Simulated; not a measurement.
## SnS$_{2}$: from supercell energies to defect levels (Sr on the Sn site)

The calculation used an electronic-structure code, DFT PBE, scalar-relativistic, plane waves, PAW. Run with 420 eV cutoff, 2×2×2 k-mesh, shifted by half a step, Gaussian smearing of 0.01 eV, collinear spin in charge -1 alone.

Host crystal, relaxed:

```yaml
crystal:
  lattice:
    - [3.70312, 0.00000, 0.00000]
    - [-1.85156, 3.20700, 0.00000]
    - [0.00000, 0.00000, 6.82768]
  atoms:
    - { symbol: Sn, position: [0.00000, 0.00000, 0.00000] }
    - { symbol: S, position: [0.33333, 0.66667, 0.21645] }
    - { symbol: S, position: [0.66667, 0.33333, 0.78355] }
```

The Sr on the Sn site was set at (0.000, 0.000, 0.000) of the host cell, in a supercell of 48 sites (1297 Å³), relaxed at fixed cell in each charge q. The host's Kohn–Sham gap is 1.53 eV and its static dielectric constant 12.3 (mean). For each charge: the supercell's free energy over the neutral one with q electrons exchanged at the valence band top, F(q) − F(0) + qE_v; the image-charge term; and the term that aligns the potential far from the defect with the host's.

```json
{"q": "0", "F(q) − F(0) + qE_v (eV)": "0.000", "image charge (eV)": "0.000", "alignment (eV)": "0.000"}
{"q": "-1", "F(q) − F(0) + qE_v (eV)": "0.062", "image charge (eV)": "0.187", "alignment (eV)": "-0.010"}
{"q": "-2", "F(q) − F(0) + qE_v (eV)": "0.267", "image charge (eV)": "0.746", "alignment (eV)": "-0.047"}
```

Add the terms and find the levels between neighbouring charges, ε(q/q′) = [A(q′) − A(q)]/(q − q′), with and without the two corrections.

A(q): 0.000 eV for 0, 0.239 eV for -1, 0.966 eV for -2.
```csv
level,corrected (eV over E_v),uncorrected (eV)
(0/-1),0.24,0.06
(-1/-2),0.73,0.20
```

As a check, a point charge in a simple cubic cell of this volume has q²αe²/(2εL) = 0.152 q² eV (e² = 14.40 eV Å, α = 2.837, L = 10.91 Å); the shape of the real cell and the anisotropy of ε can change it somewhat. The term grows as q², so it pushes donor levels down and acceptor levels up. The program doubts the alignment for q = -1, -2, so levels beside it are uncertain by about that term.

Which of these charges is lowest with the Fermi level at the valence band top, at mid-gap and at the conduction band bottom?

The line A(q) + qE_F that lies lowest gives the charge: 0 at E_F = 0.00 eV, -2 at E_F = 0.77 eV, -2 at E_F = 1.53 eV. In charge 0, -1 the cell has partly filled levels, from a carrier spread over the host's bands, a defect level that the small cell broadens into a band, or a degenerate defect level that the symmetric start can't split, so the levels beside it are doubtful. Charges beyond those computed could lie lower near the band edges.

The neutral defect forms at 0.26 eV with atoms taken from and returned to the elements. What are the formation energies at those three Fermi levels, and what share of sites would hold the defect at 1200 K with E_F at mid-gap, if the host still stood at that temperature?

E_f = E_f(0) + A(q) + qE_F = 0.26, -0.30, -1.83 eV. With E_f this low the dilute formula fails: the defect would form in large numbers and pin the Fermi level, or these chemical potentials lie outside the host's range of stability. Both elements stand at their elemental potentials, a limit that the host or competing compounds often put out of reach. The small cell and the narrow Kohn–Sham gap leave errors of tenths of an eV or more.

Run times: 7 of the runs behind this took 2.9 s to 6.4 min of wall time each (median 53 s), on 1 to 10 threads of Arm Neoverse V1 or Intel Xeon Platinum 8259CL (Skylake/Cascade Lake), where recorded. Among them: PBE single point, 53 s on 4 threads; PBE relaxation (3 runs), 3.5 to 6.4 min each on 4 threads. Launch command of the longest: `dft run input.yaml --threads 4 --pin off --max-ram 6144MiB --backend cpu --events-out ev --progress --plain --runs-dir out`. This isn't a like-for-like benchmark. Some machines were shared, and the program was a development build.
